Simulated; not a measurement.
The system is LuAs.

```
CELL_PARAMETERS angstrom
0.00000 2.83819 2.83819
2.83819 0.00000 2.83819
2.83819 2.83819 0.00000
ATOMIC_POSITIONS crystal
Lu 0.50000 0.50000 0.50000
As 0.00000 0.00000 0.00000
```

The cell is a database's computed one.

Base run:

| Item | Value |
| --- | --- |
| Program | unnamed code |
| Functional | LDA |
| Potentials or basis | all-electron LAPW, scalar-relativistic |
| Cutoff | 244 eV (chosen from the basis error) |
| Basis error allowed | 0.001 eV/atom |
| k mesh | 8 × 8 × 8 |
| Occupations | fermi-dirac, width 0.05 eV |
| Spin | no spin polarisation |

Its results: pressure -5.5 GPa.

**Question.** After a change of settings the same cell gave: pressure -2.8 GPa. Which change was it?
A. functional from LDA to PBEsol
B. functional from LDA to PBEsol; potentials or basis from all-electron LAPW, scalar-relativistic to all-electron LAPW, non-relativistic
C. functional from LDA to r2SCAN

**Answer.** A.

PBEsol binds less tightly than LDA, so the same cell stands under more pressure.

The runs don't all hold the same shells in valence.

Wall time of the runs with 2 atoms in the input: LDA band structure, 18 s; PBEsol band structure (4 runs), 16 to 23 s each; r2SCAN band structure, 22 s. They ran on one thread of AMD EPYC 7R43 (Zen 3) or Arm Neoverse V2. The times give a sense of scale, and aren't a controlled comparison. The hosts were shared, and the program was a development build.
